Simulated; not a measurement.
LaS: convergence with scf exx energy threshold

The system is LaS.

```xyz
2
Lattice="0.0000 2.9270 2.9270 2.9270 0.0000 2.9270 2.9270 2.9270 0.0000" Properties=species:S:1:pos:R:3 pbc="T T T"
La    0.0000    0.0000    0.0000
S     2.9270    2.9270    2.9270
```

* Program: an electronic-structure code
* Task: convergence study
* Functional: HSE06
* Potentials or basis: PseudoDojo standard (PBE files)
* Cutoff: 1497 eV
* Density cutoff: 5987 eV
* k mesh: 4 × 4 × 4
* Occupations: cold, width 0.1 eV
* Spin: no spin polarisation

These are the settings of the first run; the series varies scf exx energy threshold, with any setting tied to it.

Hardware: 2 threads of Arm Neoverse V1, on a shared host.

| scf exx energy threshold | energy less the tightest run, at zero smearing (meV/atom) | SCF cycles | CPU time (s) | peak memory (GiB) |
| --- | --- | --- | --- | --- |
| 0.01 | 0.00 | 20 | 150 | 0.61 |
| 0.001 | 0.00 | 20 | 150 | 0.61 |
| 0.0001 | 0.00 | 20 | 150 | 0.61 |
| 1e-05 | 0.00 | 20 | 140 | 0.61 |
| 1e-06 | 0.00 | 22 | 140 | 0.6 |
| 1e-07 | 0.00 | 25 | 160 | 0.61 |

Against the tightest run, the energy stays within 1 meV/atom from 0.01 on. The tightest run that finished is the yardstick and may itself not be fully converged.

Caveat, for the tightest run too: the k mesh is coarse (spacing up to 0.46 Å⁻¹), so the values aren't converged, least of all with exact exchange; the magnetic or orbital state may not be the lowest. Spin-orbit coupling is left out, which matters for the levels of La.
